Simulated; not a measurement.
The system is EuGe3Ir.

```xyz
5
Lattice="-2.2362 2.2362 5.0674 2.2362 -2.2362 5.0674 2.2362 2.2362 -5.0674" Properties=species:S:1:pos:R:3 pbc="T T T"
Ir    0.0000    0.0000    3.5240
Eu    0.0000    0.0000    0.0036
Ge    0.0000    0.0000    5.9226
Ge    0.0000    2.2362    2.4838
Ge    2.2362    0.0000    2.4838
```

The cell is a database's computed one.

| Property | Result |
| --- | --- |
| Program | unnamed code |
| Task | relaxation of cell and atoms |
| Functional | PBEsol |
| Dispersion | D3(BJ) |
| Potentials or basis | built-in PAW |
| Cutoff | 420 eV (not typed: the program's choice for these potentials) |
| k mesh | 8 × 8 × 8 |
| Occupations | fermi-dirac, width 0.05 eV |
| Spin | collinear spin, ferromagnetic start |
| Starting moments | [0.6, 7.0, 0.0, 0.0, 0.0] μB |

At the start: volume 20.27 Å³/atom.

Q: Where does the relaxation end?

A: It ends after 6 steps and the volume is 18.60 Å³/atom (-8.2 %); space group I4mm (No. 107, to 0.05 Å); moment 6.70 μB per cell.

Step by step:
```tsv
step	energy change (eV)	largest force (eV/Å)	volume (Å³)
1	0.0000	0.1436	101.36
2	-0.1858	0.1274	89.60
3	-0.2320	0.0220	93.60
4	-0.2335	0.0368	93.00
5	-0.2336	0.0089	93.02
6	-0.2304	0.0089	93.02
```

Final structure:
```
CELL_PARAMETERS angstrom
-2.16666 2.16666 4.95372
2.16666 -2.16666 4.95372
2.16666 2.16666 -4.95372
ATOMIC_POSITIONS crystal
Ir 0.34952 0.34952 0.00000
Eu 0.00206 0.00206 0.00000
Ge 0.58690 0.58690 0.00000
Ge 0.74206 0.24206 0.50000
Ge 0.24206 0.74206 0.50000
```

Caveat: the plane-wave basis is chosen anew once the cell has moved, so the energies of steps on either side of that aren't comparable; without U or exact exchange the f levels are misplaced, which can close gaps and shift moments and volumes; the PAW data sets come from PBE, with cores solved anew for the run's functional, which leaves a small shift of forces and pressure.

Timing: the PBEsol+D3(BJ) cell relaxation behind this (5 atoms in its input) took 3.7 min of wall time on 2 threads of Intel Xeon Platinum 8175M (Skylake/Cascade Lake), with a peak memory of 0.8 GiB. Command: `dft run input.yaml --threads 2 --pin off --max-ram 5632MiB --backend cpu --events-out ev --progress --plain --runs-dir out`. The host was shared with other jobs. The program was a development build.
